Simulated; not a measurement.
Set up this calculation, as the native input.

```
Task                                : band structure
Functional                          : revPBE
Potentials or basis                 : built-in PAW
Cutoff                              : 420 eV (not typed: the program's choice for these potentials)
k mesh                              : 7 × 7 × 7
Occupations                         : fermi-dirac, width 0.05 eV
Spin                                : no spin polarisation
Path                                : [["G", "X", "W", "K", "G", "L", "U", "W", "L", "K"], ["U", "X"]]
Points for each segment of the path : 14
```

Crystal: Sn2Pt.

```
Pt Sn
1.0
     0.00000    3.21250    3.21250
     3.21250    0.00000    3.21250
     3.21250    3.21250    0.00000
Pt Sn
1 2
Direct
  0.00000 0.00000 0.00000
  0.75000 0.75000 0.75000
  0.25000 0.25000 0.25000
```

These files were run (other wordings do the same):

input.yaml

```yaml
crystal:
  lattice:
    - [0.0, 3.2125, 3.2125]
    - [3.2125, 0.0, 3.2125]
    - [3.2125, 3.2125, 0.0]
  atoms:
    - { symbol: Pt, position: [0.0, 0.0, 0.0] }
    - { symbol: Sn, position: [0.75, 0.75, 0.75] }
    - { symbol: Sn, position: [0.25, 0.25, 0.25] }
hamiltonian:
  xc: revpbe
  pseudopotentials: { kind: paw }
kpoints:
  mp_grid: { grid: [7, 7, 7] }
  band_path:
    path:
      - [[0.0, 0.0, 0.0], [0.5, 0.0, 0.5], [0.5, 0.25, 0.75], [0.375, 0.375, 0.75], [0.0, 0.0, 0.0], [0.5, 0.5, 0.5], [0.625, 0.25, 0.625], [0.5, 0.25, 0.75], [0.5, 0.5, 0.5], [0.375, 0.375, 0.75]]
      - [[0.625, 0.25, 0.625], [0.5, 0.0, 0.5]]
    npoints: 14
scf:
  occupations: { method: fermi_dirac, width: 0.05 }
  n_extra_bands: 7
output:
  forces: true
  stress: true
  eigenvalues: true
  fatbands: true
  write_density: true
  write_potential: true
  elf: true
  volumetric_format: npy
```

Potentials or basis: built-in PAW.

Launch:

```sh
$ dft run input.yaml --threads 2 --pin off --max-ram 5632MiB --backend cpu --events-out ev --progress --plain --runs-dir out
```

It gave:

The pressure is 8.2 GPa. The band gap on the k mesh is none (metal or under the smearing width).

Caveat: spin-orbit coupling is left out, which moves the levels of the heavy elements; the PAW data sets come from PBE, with cores solved anew for the run's functional, which leaves a small shift of forces and pressure.

Run time: 6.7 s on 2 threads of Arm Neoverse V1 (shared host), peak memory 0.41 GiB.
